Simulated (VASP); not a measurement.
BeTe: single point with PBE

The system is BeTe.

```
Be Te
1.0
     0.14399    2.84383    2.84383
     2.84383    0.14399    2.84383
     2.84383    2.84383    0.14399
Be Te
1 1
Cartesian
  0.0000 0.0000 0.0000
  4.3737 4.3737 4.3737
```

* Program: VASP 6.6.1
* Task: single point
* Functional: PBE
* Potentials or basis: VASP PAW PBE potentials, release 64 (Be, Te)
* Cutoff: 520 eV
* k mesh: 10 × 10 × 10
* Occupations: gaussian, width 0.05 eV
* Spin: no spin polarisation
* Dipole correction: no
* Further INCAR settings: ALGO = Fast; EDIFF = 1e-06; NBANDS = 11

```json
{"Pressure": "5.1 GPa", "Largest force": "0.400 eV/Å", "Band gap on the k mesh": "1.62 eV, indirect (least direct gap 2.50 eV)"}
```

Forces on the atoms (eV/Å):
```
Be  -0.231 -0.231 -0.231
Te   0.231  0.231  0.231
```

Stress tensor (GPa, compression positive):
```
 5.05 -3.44 -3.44
-3.44  5.05 -3.44
-3.44 -3.44  5.05
```

Levels at points of the mesh, in eV from the valence-band top:
| k point | band 2 | band 3 | band 4 | band 5 | band 6 | band 7 |
| --- | --- | --- | --- | --- | --- | --- |
| (0.00, 0.00, 0.00) | -0.44 | 0.00 | 0.00 | 2.50 | 3.77 | 3.77 |
| (0.50, 0.00, 0.00) | -6.02 | -1.48 | -1.46 | 2.81 | 4.07 | 4.76 |
| (0.50, 0.50, 0.00) | -5.55 | -3.18 | -2.70 | 1.62 | 2.59 | 9.60 |
| (0.50, 0.50, 0.50) | -5.97 | -0.96 | -0.96 | 3.71 | 4.67 | 4.67 |

Wall time 46 s on 1 thread of Intel(R) Xeon(R) Platinum 8259CL CPU @ 2.50GHz (Skylake/Cascade Lake) (shared host), peak memory 0.2 GiB.

Caveat: spin-orbit coupling is left out, which moves the levels of the heavy elements. A hybrid or GW would open this gap; PBE tends to underestimate it.
